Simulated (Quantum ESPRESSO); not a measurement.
# TiMo under changes of volume

One of the cells (15.989 Å³/atom); the others are scaled copies at fixed shape and fractional positions:

```
Mo Ti
1.0
     1.59357   -2.36042    0.00000
     1.59357    2.36042    0.00000
     0.00000    0.00000    4.25072
Mo Ti
1 1
Direct
  0.00000 0.00000 0.00000
  0.50000 0.50000 0.50000
```

The cell comes from a database or a generator and needn't be the stable form of this composition.

* Program: Quantum ESPRESSO 7.5
* Functional: PBE
* Potentials or basis: SSSP 1.3 efficiency PBE
* Cutoff: 816 eV
* Density cutoff: 5987 eV
* k mesh: 10 × 10 × 6
* Occupations: fermi-dirac, width 0.05 eV
* Spin: no spin polarisation

| volume (Å³/atom) | energy over the lowest point (meV/atom) | pressure (GPa) |
| --- | --- | --- |
| 15.030 | ? | ? |
| 15.350 | 12.65 | 7.1 |
| 15.669 | 2.53 | 3.2 |
| 15.989 | 0.00 | -0.5 |
| 16.309 | 4.37 | -3.8 |
| 16.629 | 15.01 | -6.8 |
| 16.948 | 31.35 | -9.5 |

Q: What does the run at 15.030 Å³/atom give?

A: Energy over the lowest point 31.13 meV/atom; pressure 11.6 GPa.

Worked out: A Birch-Murnaghan fit of order 3 (a polynomial in V^(-2/3)) to the other rows has its minimum at 15.94 Å³/atom with B0 = V·E''(V) = 175 GPa and B' = 3.7 at fixed shape and positions, which overstates the stiffness. It gives 31.14 meV/atom at 15.030 Å³/atom, against the run's 31.13, and -dE/dV = 11.5 GPa, against 11.6.

Energies are extrapolated to zero smearing.

Time and hardware: 7 timed runs behind this (PBE single point; inputs of 2 atoms) needed 68 s to 2.7 min of wall time each (median 1.7 min), on one thread of Arm Neoverse V1. Launch command: `OMP_NUM_THREADS=1 pw.x -in pw.in > pw.out`. The hosts were shared with other jobs.
